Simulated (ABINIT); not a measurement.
Set up this calculation in ABINIT 10.8.3 (patched build), as the native input.

```yaml
Task: band structure
Functional: SCAN
Potentials_or_basis: JTH PAW PBE v2.0
Cutoff: 517 eV
k_mesh: 8 × 8 × 8
Occupations: fermi-dirac, width 0.05 eV
Spin: no spin polarisation
Fine-grid_cutoff: 1034.03 eV
```

The system is TiPt.

```xyz
2
Lattice="3.1920 0.0000 0.0000 0.0000 3.1920 0.0000 0.0000 0.0000 3.1920" Properties=species:S:1:pos:R:3 pbc="T T T"
Pt    0.0000    0.0000    0.0000
Ti    1.5960    1.5960    1.5960
```

One way to write it, as run:

run.abi

```
ndtset 2

pp_dirpath "./"
pseudos "Pt.GGA_PBE-JTH.xml, Ti.GGA_PBE-JTH.xml"

acell 3.192 3.192 3.192 Angstrom
rprim
     1.0000000000     0.0000000000     0.0000000000
     0.0000000000     1.0000000000     0.0000000000
     0.0000000000     0.0000000000     1.0000000000
ntypat 2
znucl 78 22
natom 2
typat 1 2
xred
     0.0000000000     0.0000000000     0.0000000000
     0.5000000000     0.5000000000     0.5000000000

ecut 517.016339 eV
pawecutdg 38.0

ixc -263267
usekden 1
pawxcdev 0

occopt 3
tsmear 0.05 eV

nstep 100

iomode 3
prtwf 0
prteig 0
prtebands 0
enunit 1
prtden1 1
prtkden1 1
prtvha1 1
prtvclmb1 1
prtpot1 1

kptopt1 1
ngkpt1 8 8 8
nshiftk1 1
shiftk1 0.0 0.0 0.0
nband1 15
tolvrs1 1.0e-7

iscf2 -2
getden2 1
getkden2 1
nband2 21
nbdbuf2 4
tolwfr2 1.0e-11
kptopt2 -5
ndivsm2 8
prteig2 1
prtvol2 -3
kptbounds2
     0.0000000000     0.0000000000     0.0000000000
     0.0000000000     0.5000000000     0.0000000000
     0.5000000000     0.5000000000     0.0000000000
     0.0000000000     0.0000000000     0.0000000000
     0.5000000000     0.5000000000     0.5000000000
     0.0000000000     0.5000000000     0.0000000000
```

Potentials or basis: JTH PAW PBE v2.0.

Launch:

```sh
$ abinit run.abi > log 2>&1
```

It gave:

The pressure is -8.1 GPa and the band gap on the k mesh is none (metal or under the smearing width). The valence electrons inside the program's atomic spheres are Pt 8.69; Ti 10.02.

Caveat: the PAW data sets were made with another functional, which shifts forces and pressure a little; spin-orbit coupling is left out, which moves the levels of the heavy elements.

It took 100 s on 1 thread of Intel(R) Xeon(R) 6975P-C (Granite Rapids) (shared host), peak memory 0.13 GiB.
